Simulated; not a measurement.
**NbCrP (Pnma): magnetic orders compared**

One table from this session's results is given with a row withheld; the runs are named, their logs left out.

Program: an electronic-structure code. Level of theory: DFT r²SCAN, scalar-relativistic, plane waves, PAW. These are calculated values, not measurements.

### The structure to begin with

It takes space group Pnma (No. 62, orthorhombic). Conventional cell: a = 6.271 Å, b = 3.530 Å, c = 7.395 Å, α = 90.00°, β = 90.00°, γ = 90.00°. Nb (site symmetry m) has 5 P at 2.60 to 2.70 Å and 6 Cr at 2.83 to 2.99 Å as nearest neighbours. Cr (site symmetry m) is surrounded by 4 P at 2.33 to 2.41 Å and 2 Cr at 2.68 Å. P (site symmetry m) has 4 Cr at 2.33 to 2.41 Å and 5 Nb at 2.60 to 2.70 Å as nearest neighbours.

Coordinates:

```cif
data_structure
_symmetry_space_group_name_H-M 'P 1'
_symmetry_Int_Tables_number 1
_cell_length_a 6.2713
_cell_length_b 3.5297
_cell_length_c 7.3950
_cell_angle_alpha 90.000
_cell_angle_beta 90.000
_cell_angle_gamma 90.000
_cell_volume 163.69
loop_
_atom_site_label
_atom_site_type_symbol
_atom_site_fract_x
_atom_site_fract_y
_atom_site_fract_z
_atom_site_occupancy
Nb1 Nb 0.53024 0.25000 0.82673 1
Nb2 Nb 0.03024 0.25000 0.67327 1
Nb3 Nb 0.96976 0.75000 0.32673 1
Nb4 Nb 0.46976 0.75000 0.17327 1
Cr1 Cr 0.35702 0.75000 0.56189 1
Cr2 Cr 0.14298 0.25000 0.06189 1
Cr3 Cr 0.85702 0.75000 0.93811 1
Cr4 Cr 0.64298 0.25000 0.43811 1
P1 P 0.26936 0.25000 0.37022 1
P2 P 0.76936 0.25000 0.12978 1
P3 P 0.73064 0.75000 0.62978 1
P4 P 0.23064 0.75000 0.87022 1
```

An earlier run at r²SCAN left this cell at 13.641 Å³/atom and 0.00 GPa (6×10×6 mesh).

Set-up of the first run:

input.yaml

```yaml
crystal:
  lattice:
    - [6.2713386319, 0.0, 0.0]
    - [0.0, 3.5296742476, 0.0]
    - [0.0, 0.0, 7.395019149]
  atoms:
    - { symbol: Nb, position: [0.5302417411, 0.25, 0.8267254647] }
    - { symbol: Nb, position: [0.0302417411, 0.25, 0.6732745353] }
    - { symbol: Nb, position: [0.9697582589, 0.75, 0.3267254647] }
    - { symbol: Nb, position: [0.4697582589, 0.75, 0.1732745353] }
    - { symbol: Cr, position: [0.3570192039, 0.75, 0.5618947824], spin: 2.0 }
    - { symbol: Cr, position: [0.1429807961, 0.25, 0.0618947824], spin: 2.0 }
    - { symbol: Cr, position: [0.8570192039, 0.75, 0.9381052176], spin: -2.0 }
    - { symbol: Cr, position: [0.6429807961, 0.25, 0.4381052176], spin: -2.0 }
    - { symbol: P, position: [0.2693570083, 0.25, 0.3702238651] }
    - { symbol: P, position: [0.7693570083, 0.25, 0.1297761349] }
    - { symbol: P, position: [0.7306429917, 0.75, 0.6297761349] }
    - { symbol: P, position: [0.2306429917, 0.75, 0.8702238651] }
basis:
  ecutwfc: 500
  ecutrho_ratio: 4
kpoints:
  mp_grid: { grid: [6, 10, 6] }
hamiltonian:
  xc: r2scan
scf:
  occupations: { method: gaussian, width: 0.05 }
  lower_state_search: "off"
output:
  forces: true
  stress: true
  eigenvalues: true
  populations: true
magnetization:
  spin_polarized: true
```

Command:

```
> dft run input.yaml --threads 8 --pin off --max-ram 22528MiB --backend cpu --events-out ev --progress --plain --runs-dir out
```

Steps of the session up to this table: Antiferromagnetic, in the cell as typed; No spin polarisation.

One table of the session follows, with a row left open; its other results are not shown here.

It belongs to the step «The orders side by side». 

| order | above the lowest (meV/atom) | largest moment (μB) | pressure (GPa) |
| --- | --- | --- | --- |
| ferromagnetic | ? | ? | ? |
| antiferromagnetic, in the cell as typed (1) | 22.8 | 1.85 | 0.5 |
| antiferromagnetic, in the cell as typed (2) | 38.6 | 1.80 | 0.5 |
| antiferromagnetic, in the cell as typed (3) | 21.7 | 1.67 | -0.5 |
| no spin polarisation | 111.4 | 0.00 | -5.6 |

Q: Estimate the row for ferromagnetic from the others.

**Answer.** above the lowest (meV/atom): 0.0; largest moment (μB): 1.78; pressure (GPa): 0.0. In the column «above the lowest (meV/atom)» it is the lowest.

The first row is the run of the earlier session that started with parallel moments (-2902.5992 eV/atom).

Limits of these values: Only these orders were tried, at zero temperature; the one found in experiment may not be among them. Warnings in the runs' records: stability check not made.

Wall time of the runs with 12 atoms in the input, where recorded: r2SCAN fixed-volume relaxation, 2.8 min; r2SCAN single point (4 runs), 26 s to 4.4 min each. They ran on 8 threads of Arm Neoverse V1. Each time covers all that its run computed. The hosts were shared, so the times are rough. The program was a development build.
